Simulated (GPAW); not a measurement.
# Ge (P6_3/mmc) in GPAW: further runs

The runs below take Ge through relaxation of cell and atoms, with RPBE, revPBE.

All numbers are computed with GPAW 26.7.0; they aren't measurements. Logs are shortened: lines on timing, memory, paths and dates and some standing lists are left out, and cuts for length are marked. The log counts tension as positive stress, the text compression.

### Step 1. The structure

Symmetry: P6_3/mmc, No. 194, hexagonal system. The conventional cell has a = 3.998 Å, b = 3.998 Å, c = 6.599 Å, α = 90.00°, β = 90.00°, γ = 120.00°. Around Ge (site symmetry 3m) lie 4 Ge at 2.45 to 2.47 Å.

This isn't the form of Ge at room conditions, which is diamond.

### Step 2. Relaxation of cell and atoms, RPBE

Contents of run.py:

```python
from ase.filters import FrechetCellFilter
from ase.io import read, write
from ase.optimize import BFGS
from gpaw import GPAW, PW

atoms = read('Ge.xyz')

calc = GPAW(mode=PW(600),
            xc='RPBE',
            kpts={'size': (6, 6, 3), 'gamma': True},
            occupations={'name': 'fermi-dirac', 'width': 0.05},
            nbands=18,
            convergence={'density': 1e-05, 'forces': 0.0001},
            maxiter=150,
            txt='gpaw.txt')
atoms.calc = calc
opt = BFGS(FrechetCellFilter(atoms), trajectory='relax.traj', logfile='-')
done = opt.run(fmax=0.02, steps=60)
calc.write('gs.gpw')
write('result.traj', atoms)
print('Converged:', done)
print('Cell:', atoms.cell.cellpar().round(4))
print('Volume:', round(atoms.get_volume(), 4))
print(atoms.get_scaled_positions().round(5))
```

Contents of Ge.xyz:

```xyz
4
Lattice="3.9975858431 0.0000000000 0.0000000000 -1.9987929216 3.4620108940 0.0000000000 0.0000000000 0.0000000000 6.5993779500" Properties=species:S:1:pos:R:3 pbc="T T T"
Ge    -0.0000000002      2.3080072628      6.1842688277
Ge     1.9987929217      1.1540036312      2.8845798527
Ge    -0.0000000002      2.3080072628      3.7147980973
Ge     1.9987929217      1.1540036312      0.4151091223
```

Potentials or basis: the program's PAW data sets (release 1.2.1) made for this functional, pw.

Command:

```bash
> OMP_NUM_THREADS=1 python run.py
```

gpaw.txt:

```text
__  _  _
 | _ |_)|_||  |
 |__||  | ||/\| - 26.7.0

Input parameters:
  mode=PW(ecut=600.0),
  convergence={'density': 1e-05, 'forces': 0.0001},
  kpts=MonkhorstPack(size=(6, 6, 3), gamma=True),
  maxiter=150,
  nbands=18,
  occupations=Occupations(name='fermi-dirac', width=0.05),
  xc=XC(name='RPBE')

Diagonalizing LCAO Hamiltonian
Converting LCAO to pw mode

        Ge

        Ge
            Ge

            Ge

Atoms  # Å, Bohr magnetons
|   | symbol |         x |        y |        z |    initial magnetic moments |
|---|--------|-----------|----------|----------|-----------------------------|
| 0 |     Ge | -0.000000 | 2.308007 | 6.184269 | ( 0.0000,  0.0000,  0.0000) |
| 1 |     Ge |  1.998793 | 1.154004 | 2.884580 | ( 0.0000,  0.0000,  0.0000) |
| 2 |     Ge | -0.000000 | 2.308007 | 3.714798 | ( 0.0000,  0.0000,  0.0000) |
| 3 |     Ge |  1.998793 | 1.154004 | 0.415109 | ( 0.0000,  0.0000,  0.0000) |

Unit cell  # Å
| periodic |         x |        y |        z |  lengths |     angles |
|----------|-----------|----------|----------|----------|------------|
|      yes |  3.997586 | 0.000000 | 0.000000 | 3.997586 |  90.000000 |
|      yes | -1.998793 | 3.462011 | 0.000000 | 3.997586 |  90.000000 |
|      yes |  0.000000 | 0.000000 | 6.599378 | 6.599378 | 120.000000 |

Number of symmetries: 12
Symmetry operations  # r_c * U_cc + t_c -> r_c
|    | kind |            matrix            |
|----|------|------------------------------|
|  0 |  σ   |  1, 1, 0,  0,-1, 0,  0, 0, 1 |
|  1 |  S6  |  1, 1, 0, -1, 0, 0,  0, 0,-1 |
|  2 |  E   |  1, 0, 0,  0, 1, 0,  0, 0, 1 |
|  3 |  C2  |  1, 0, 0, -1,-1, 0,  0, 0,-1 |
|  4 |  C2  |  0, 1, 0,  1, 0, 0,  0, 0,-1 |
|  5 |  C3  |  0, 1, 0, -1,-1, 0,  0, 0, 1 |
|  6 |  S6  |  0,-1, 0,  1, 1, 0,  0, 0,-1 |
|  7 |  σ   |  0,-1, 0, -1, 0, 0,  0, 0, 1 |
|  8 |  σ   | -1, 0, 0,  1, 1, 0,  0, 0, 1 |
[... 150 lines left out ...]
|          3 |         4.569 |     2.000 |
|          4 |         4.569 |     2.000 |
|          5 |         5.895 |     1.990 |
|          6 |         6.067 |     1.720 |
|          7 |         6.173 |     0.845 |
|          8 |         6.173 |     0.845 |
|          9 |         6.207 |     0.546 |
|         10 |         8.329 |     0.000 |
|         11 |         8.329 |     0.000 |
|         12 |         8.825 |     0.000 |
|         13 |        10.614 |     0.000 |
|         14 |        10.614 |     0.000 |
[... 255 lines left out ...]
| 3 |     Ge |  2.051941 | 1.184689 | 0.427501 | ( 0.0000,  0.0000,  0.0000) |

Unit cell  # Å
| periodic |         x |         y |         z |  lengths |     angles |
|----------|-----------|-----------|-----------|----------|------------|
|      yes |  4.103883 |  0.000000 | -0.000000 | 4.103883 |  90.000000 |
|      yes | -2.051941 |  3.554067 | -0.000000 | 4.103883 |  90.000000 |
|      yes | -0.000000 | -0.000000 |  6.757098 | 6.757098 | 120.000000 |

Number of symmetries: 12
Symmetry operations  # r_c * U_cc + t_c -> r_c
|    | kind |            matrix            |
|----|------|------------------------------|
|  0 |  σ   |  1, 1, 0,  0,-1, 0,  0, 0, 1 |
|  1 |  S6  |  1, 1, 0, -1, 0, 0,  0, 0,-1 |
|  2 |  E   |  1, 0, 0,  0, 1, 0,  0, 0, 1 |
|  3 |  C2  |  1, 0, 0, -1,-1, 0,  0, 0,-1 |
|  4 |  C2  |  0, 1, 0,  1, 0, 0,  0, 0,-1 |
|  5 |  C3  |  0, 1, 0, -1,-1, 0,  0, 0, 1 |
|  6 |  S6  |  0,-1, 0,  1, 1, 0,  0, 0,-1 |
|  7 |  σ   |  0,-1, 0, -1, 0, 0,  0, 0, 1 |
|  8 |  σ   | -1, 0, 0,  1, 1, 0,  0, 0, 1 |
[... 195 lines left out ...]
Atoms  # Å, Bohr magnetons
|   | symbol |         x |        y |        z |    initial magnetic moments |
|---|--------|-----------|----------|----------|-----------------------------|
| 0 |     Ge | -0.000000 | 2.370407 | 6.333426 | ( 0.0000,  0.0000,  0.0000) |
| 1 |     Ge |  2.052833 | 1.185203 | 2.953343 | ( 0.0000,  0.0000,  0.0000) |
| 2 |     Ge | -0.000000 | 2.370407 | 3.806824 | ( 0.0000,  0.0000,  0.0000) |
| 3 |     Ge |  2.052833 | 1.185203 | 0.426741 | ( 0.0000,  0.0000,  0.0000) |

Unit cell  # Å
| periodic |         x |         y |        z |  lengths |     angles |
|----------|-----------|-----------|----------|----------|------------|
|      yes |  4.105665 |  0.000000 | 0.000000 | 4.105665 |  90.000000 |
|      yes | -2.052833 |  3.555610 | 0.000000 | 4.105665 |  90.000000 |
|      yes | -0.000000 | -0.000000 | 6.760166 | 6.760166 | 120.000000 |

Number of symmetries: 12
Symmetry operations  # r_c * U_cc + t_c -> r_c
|    | kind |            matrix            |
|----|------|------------------------------|
|  0 |  σ   |  1, 1, 0,  0,-1, 0,  0, 0, 1 |
|  1 |  S6  |  1, 1, 0, -1, 0, 0,  0, 0,-1 |
|  2 |  E   |  1, 0, 0,  0, 1, 0,  0, 0, 1 |
|  3 |  C2  |  1, 0, 0, -1,-1, 0,  0, 0,-1 |
|  4 |  C2  |  0, 1, 0,  1, 0, 0,  0, 0,-1 |
|  5 |  C3  |  0, 1, 0, -1,-1, 0,  0, 0, 1 |
|  6 |  S6  |  0,-1, 0,  1, 1, 0,  0, 0,-1 |
|  7 |  σ   |  0,-1, 0, -1, 0, 0,  0, 0, 1 |
|  8 |  σ   | -1, 0, 0,  1, 1, 0,  0, 0, 1 |
[... 193 lines left out ...]
Atoms  # Å, Bohr magnetons
|   | symbol |         x |        y |        z |    initial magnetic moments |
|---|--------|-----------|----------|----------|-----------------------------|
| 0 |     Ge | -0.000000 | 2.371070 | 6.337321 | ( 0.0000,  0.0000,  0.0000) |
| 1 |     Ge |  2.053407 | 1.185535 | 2.956216 | ( 0.0000,  0.0000,  0.0000) |
| 2 |     Ge | -0.000000 | 2.371070 | 3.805995 | ( 0.0000,  0.0000,  0.0000) |
| 3 |     Ge |  2.053407 | 1.185535 | 0.424890 | ( 0.0000,  0.0000,  0.0000) |

Unit cell  # Å
| periodic |         x |         y |         z |  lengths |     angles |
|----------|-----------|-----------|-----------|----------|------------|
|      yes |  4.106814 |  0.000000 | -0.000000 | 4.106814 |  90.000000 |
|      yes | -2.053407 |  3.556605 |  0.000000 | 4.106814 |  90.000000 |
|      yes | -0.000000 | -0.000000 |  6.762210 | 6.762210 | 120.000000 |

Number of symmetries: 12
Symmetry operations  # r_c * U_cc + t_c -> r_c
|    | kind |            matrix            |
|----|------|------------------------------|
|  0 |  σ   |  1, 1, 0,  0,-1, 0,  0, 0, 1 |
|  1 |  S6  |  1, 1, 0, -1, 0, 0,  0, 0,-1 |
|  2 |  E   |  1, 0, 0,  0, 1, 0,  0, 0, 1 |
|  3 |  C2  |  1, 0, 0, -1,-1, 0,  0, 0,-1 |
|  4 |  C2  |  0, 1, 0,  1, 0, 0,  0, 0,-1 |
|  5 |  C3  |  0, 1, 0, -1,-1, 0,  0, 0, 1 |
|  6 |  S6  |  0,-1, 0,  1, 1, 0,  0, 0,-1 |
|  7 |  σ   |  0,-1, 0, -1, 0, 0,  0, 0, 1 |
|  8 |  σ   | -1, 0, 0,  1, 1, 0,  0, 0, 1 |
[... 164 lines left out ...]
Gap: 0.235 eV
Transition (v -> c):
  (s=0, k=0, n=7, [0.00, 0.00, 0.00]) -> (s=0, k=0, n=8, [0.00, 0.00, 0.00])
No difference between direct/indirect transitions

Stress tensor  # eV/Ang^3
|         x |         y |        z |
|-----------|-----------|----------|
| -0.000132 | -0.000000 | 0.000000 |
| -0.000000 | -0.000132 | 0.000000 |
|  0.000000 |  0.000000 | 0.000783 |

Forces  # eV/Ang
|        x |        y |        z |
|----------|----------|----------|
| -0.00000 | -0.00000 |  0.00741 |  # Ge   0
| -0.00000 | -0.00000 |  0.00741 |  # Ge   1
|  0.00000 | -0.00000 | -0.00741 |  # Ge   2
|  0.00000 |  0.00000 | -0.00741 |  # Ge   3

# Writing to gs.gpw (mode='')
```

Wall time 60 s (1 thread of Arm Neoverse V2, shared host); peak memory 0.2 GiB.

What came out:

* Free energy: -16.6193 eV
* Relaxed volume: 24.69 Å³/atom
* Relaxed cell: a = 4.107 Å, b = 4.107 Å, c = 6.762 Å, α = 90.00°, β = 90.00°, γ = 120.00°
* Space group after relaxing (to 0.05 Å): P6_3/mmc (No. 194)
* Energy gained by relaxing: 28.1 meV/atom
* Ionic steps: 5
* Pressure after relaxing: 0.0 GPa
* Largest force after relaxing: 0.007 eV/Å
* Band gap on the k mesh: 0.23 eV, direct

Forces on the atoms (eV/Å):
```
Ge   0.000  0.000  0.007
Ge   0.000  0.000  0.007
Ge   0.000  0.000 -0.007
Ge   0.000  0.000 -0.007
```

Step by step:
| step | energy change (eV) | largest force (eV/Å) | pressure (GPa) | volume (Å³) |
| --- | --- | --- | --- | --- |
| 1 | 0.0000 | 0.0232 | 5.02 | 91.33 |
| 2 | -0.0210 | 0.0146 | 4.48 | 92.04 |
| 3 | -0.1119 | 0.0651 | 0.09 | 98.56 |
| 4 | -0.1121 | 0.0461 | 0.02 | 98.69 |
| 5 | -0.1123 | 0.0074 | -0.03 | 98.77 |

Final structure:
```
Ge
1.0
     4.10681    0.00000    0.00000
    -2.05341    3.55661    0.00000
     0.00000    0.00000    6.76221
Ge
4
Cartesian
  0.0000 2.3711 6.3373
  2.0534 1.1855 2.9562
  0.0000 2.3711 3.8060
  2.0534 1.1855 0.4249
```

Caveat: the real-space grid changes only in steps as the cell moves; an odd mesh through Γ misses points on the zone boundary, where band edges often lie.

### Step 3. Relaxation of cell and atoms, revPBE

Changes to run.py since step 2:

```diff
@@ -8,3 +8,3 @@
 calc = GPAW(mode=PW(600),
-            xc='RPBE',
+            xc='revPBE',
             kpts={'size': (6, 6, 3), 'gamma': True},
```

Ge.xyz is that of step 2.

Potentials or basis: the program's PAW data sets (release 1.2.1) made for this functional, pw.

Command:

```bash
> OMP_NUM_THREADS=1 python run.py
```

gpaw.txt:

```text
__  _  _
 | _ |_)|_||  |
 |__||  | ||/\| - 26.7.0

Input parameters:
  mode=PW(ecut=600.0),
  convergence={'density': 1e-05, 'forces': 0.0001},
  kpts=MonkhorstPack(size=(6, 6, 3), gamma=True),
  maxiter=150,
  nbands=18,
  occupations=Occupations(name='fermi-dirac', width=0.05),
  xc=XC(name='revPBE')

Diagonalizing LCAO Hamiltonian
Converting LCAO to pw mode

        Ge

        Ge
            Ge

            Ge

Atoms  # Å, Bohr magnetons
|   | symbol |         x |        y |        z |    initial magnetic moments |
|---|--------|-----------|----------|----------|-----------------------------|
| 0 |     Ge | -0.000000 | 2.308007 | 6.184269 | ( 0.0000,  0.0000,  0.0000) |
| 1 |     Ge |  1.998793 | 1.154004 | 2.884580 | ( 0.0000,  0.0000,  0.0000) |
| 2 |     Ge | -0.000000 | 2.308007 | 3.714798 | ( 0.0000,  0.0000,  0.0000) |
| 3 |     Ge |  1.998793 | 1.154004 | 0.415109 | ( 0.0000,  0.0000,  0.0000) |

Unit cell  # Å
| periodic |         x |        y |        z |  lengths |     angles |
|----------|-----------|----------|----------|----------|------------|
|      yes |  3.997586 | 0.000000 | 0.000000 | 3.997586 |  90.000000 |
|      yes | -1.998793 | 3.462011 | 0.000000 | 3.997586 |  90.000000 |
|      yes |  0.000000 | 0.000000 | 6.599378 | 6.599378 | 120.000000 |

Number of symmetries: 12
Symmetry operations  # r_c * U_cc + t_c -> r_c
|    | kind |            matrix            |
|----|------|------------------------------|
|  0 |  σ   |  1, 1, 0,  0,-1, 0,  0, 0, 1 |
|  1 |  S6  |  1, 1, 0, -1, 0, 0,  0, 0,-1 |
|  2 |  E   |  1, 0, 0,  0, 1, 0,  0, 0, 1 |
|  3 |  C2  |  1, 0, 0, -1,-1, 0,  0, 0,-1 |
|  4 |  C2  |  0, 1, 0,  1, 0, 0,  0, 0,-1 |
|  5 |  C3  |  0, 1, 0, -1,-1, 0,  0, 0, 1 |
|  6 |  S6  |  0,-1, 0,  1, 1, 0,  0, 0,-1 |
[... 620 lines left out ...]
| 0.000000 | 0.000000 | -0.000730 |

Forces  # eV/Ang
|        x |        y |        z |
|----------|----------|----------|
|  0.00000 | -0.00000 |  0.06612 |  # Ge   0
| -0.00000 |  0.00000 |  0.06612 |  # Ge   1
|  0.00000 | -0.00000 | -0.06612 |  # Ge   2
|  0.00000 |  0.00000 | -0.06612 |  # Ge   3
[... 10 lines left out ...]
Atoms  # Å, Bohr magnetons
|   | symbol |         x |        y |        z |    initial magnetic moments |
|---|--------|-----------|----------|----------|-----------------------------|
| 0 |     Ge | -0.000000 | 2.364196 | 6.317123 | ( 0.0000,  0.0000,  0.0000) |
| 1 |     Ge |  2.047453 | 1.182098 | 2.945705 | ( 0.0000,  0.0000,  0.0000) |
| 2 |     Ge | -0.000000 | 2.364196 | 3.797132 | ( 0.0000,  0.0000,  0.0000) |
| 3 |     Ge |  2.047453 | 1.182098 | 0.425713 | ( 0.0000,  0.0000,  0.0000) |

Unit cell  # Å
| periodic |         x |        y |         z |  lengths |     angles |
|----------|-----------|----------|-----------|----------|------------|
|      yes |  4.094907 | 0.000000 | -0.000000 | 4.094907 |  90.000000 |
|      yes | -2.047453 | 3.546293 | -0.000000 | 4.094907 |  90.000000 |
|      yes | -0.000000 | 0.000000 |  6.742837 | 6.742837 | 120.000000 |

Number of symmetries: 12
Symmetry operations  # r_c * U_cc + t_c -> r_c
|    | kind |            matrix            |
|----|------|------------------------------|
|  0 |  σ   |  1, 1, 0,  0,-1, 0,  0, 0, 1 |
|  1 |  S6  |  1, 1, 0, -1, 0, 0,  0, 0,-1 |
|  2 |  E   |  1, 0, 0,  0, 1, 0,  0, 0, 1 |
|  3 |  C2  |  1, 0, 0, -1,-1, 0,  0, 0,-1 |
|  4 |  C2  |  0, 1, 0,  1, 0, 0,  0, 0,-1 |
|  5 |  C3  |  0, 1, 0, -1,-1, 0,  0, 0, 1 |
|  6 |  S6  |  0,-1, 0,  1, 1, 0,  0, 0,-1 |
|  7 |  σ   |  0,-1, 0, -1, 0, 0,  0, 0, 1 |
|  8 |  σ   | -1, 0, 0,  1, 1, 0,  0, 0, 1 |
[... 192 lines left out ...]
Atoms  # Å, Bohr magnetons
|   | symbol |         x |        y |        z |    initial magnetic moments |
|---|--------|-----------|----------|----------|-----------------------------|
| 0 |     Ge | -0.000000 | 2.364491 | 6.320359 | ( 0.0000,  0.0000,  0.0000) |
| 1 |     Ge |  2.047709 | 1.182246 | 2.948381 | ( 0.0000,  0.0000,  0.0000) |
| 2 |     Ge | -0.000000 | 2.364491 | 3.795573 | ( 0.0000,  0.0000,  0.0000) |
| 3 |     Ge |  2.047709 | 1.182246 | 0.423596 | ( 0.0000,  0.0000,  0.0000) |

Unit cell  # Å
| periodic |         x |        y |         z |  lengths |     angles |
|----------|-----------|----------|-----------|----------|------------|
|      yes |  4.095419 | 0.000000 | -0.000000 | 4.095419 |  90.000000 |
|      yes | -2.047709 | 3.546737 | -0.000000 | 4.095419 |  90.000000 |
|      yes | -0.000000 | 0.000000 |  6.743955 | 6.743955 | 120.000000 |

Number of symmetries: 12
Symmetry operations  # r_c * U_cc + t_c -> r_c
|    | kind |            matrix            |
|----|------|------------------------------|
|  0 |  σ   |  1, 1, 0,  0,-1, 0,  0, 0, 1 |
|  1 |  S6  |  1, 1, 0, -1, 0, 0,  0, 0,-1 |
|  2 |  E   |  1, 0, 0,  0, 1, 0,  0, 0, 1 |
|  3 |  C2  |  1, 0, 0, -1,-1, 0,  0, 0,-1 |
|  4 |  C2  |  0, 1, 0,  1, 0, 0,  0, 0,-1 |
|  5 |  C3  |  0, 1, 0, -1,-1, 0,  0, 0, 1 |
|  6 |  S6  |  0,-1, 0,  1, 1, 0,  0, 0,-1 |
|  7 |  σ   |  0,-1, 0, -1, 0, 0,  0, 0, 1 |
|  8 |  σ   | -1, 0, 0,  1, 1, 0,  0, 0, 1 |
[... 163 lines left out ...]
Gap: 0.236 eV
Transition (v -> c):
  (s=0, k=0, n=7, [0.00, 0.00, 0.00]) -> (s=0, k=0, n=8, [0.00, 0.00, 0.00])
No difference between direct/indirect transitions

Stress tensor  # eV/Ang^3
|         x |         y |        z |
|-----------|-----------|----------|
| -0.000309 | -0.000000 | 0.000000 |
| -0.000000 | -0.000309 | 0.000000 |
|  0.000000 |  0.000000 | 0.000713 |

Forces  # eV/Ang
|        x |        y |        z |
|----------|----------|----------|
| -0.00000 | -0.00000 |  0.00238 |  # Ge   0
|  0.00000 |  0.00000 |  0.00238 |  # Ge   1
| -0.00000 | -0.00000 | -0.00238 |  # Ge   2
|  0.00000 |  0.00000 | -0.00238 |  # Ge   3

# Writing to gs.gpw (mode='')
```

stdout:

```text
Step          Energy          fmax
BFGS:    0      -16.729389        0.674163
BFGS:    1      -16.746602        0.603815
BFGS:    2      -16.820136        0.067546
BFGS:    3      -16.820370        0.046969
BFGS:    4      -16.820587        0.017449
Converged: True
Cell: [  4.0954   4.0954   6.744   90.      90.     120.    ]
Volume: 97.9585
[[0.33333 0.66667 0.93719]
 [0.66667 0.33333 0.43719]
 [0.33333 0.66667 0.56281]
 [0.66667 0.33333 0.06281]]
```

Run time: 57 s. Hardware: 1 thread of Arm Neoverse V2, shared host; peak memory 0.2 GiB.

What came out:

```yaml
Free_energy: -16.8206 eV
Relaxed_volume: 24.49 Å³/atom
Relaxed_cell: a = 4.095 Å, b = 4.095 Å, c = 6.744 Å, α = 90.00°, β = 90.00°, γ = 120.00°
Space_group_after_relaxing_to_0.05_Å: P6_3/mmc (No. 194)
Energy_gained_by_relaxing: 22.9 meV/atom
Ionic_steps: 5
Pressure_after_relaxing: 0.0 GPa
Band_gap_on_the_k_mesh: 0.24 eV, direct
```

Forces on the atoms (eV/Å):
```
Ge   0.000  0.000  0.002
Ge   0.000  0.000  0.002
Ge   0.000  0.000 -0.002
Ge   0.000  0.000 -0.002
```

Step by step:
```csv
step,energy change (eV),largest force (eV/Å),pressure (GPa),volume (Å³)
1,0.0000,0.0240,4.54,91.33
2,-0.0173,0.0151,4.06,91.97
3,-0.0914,0.0661,0.04,97.88
4,-0.0916,0.0460,0.01,97.92
5,-0.0918,0.0024,-0.01,97.96
```

Final structure:
```
Ge
1.0
     4.09542    0.00000    0.00000
    -2.04771    3.54674    0.00000
     0.00000    0.00000    6.74395
Ge
4
Cartesian
  0.0000 2.3645 6.3204
  2.0477 1.1822 2.9484
  0.0000 2.3645 3.7956
  2.0477 1.1822 0.4236
```

Caveat: the real-space grid changes only in steps as the cell moves; an odd mesh through Γ misses points on the zone boundary, where band edges often lie.
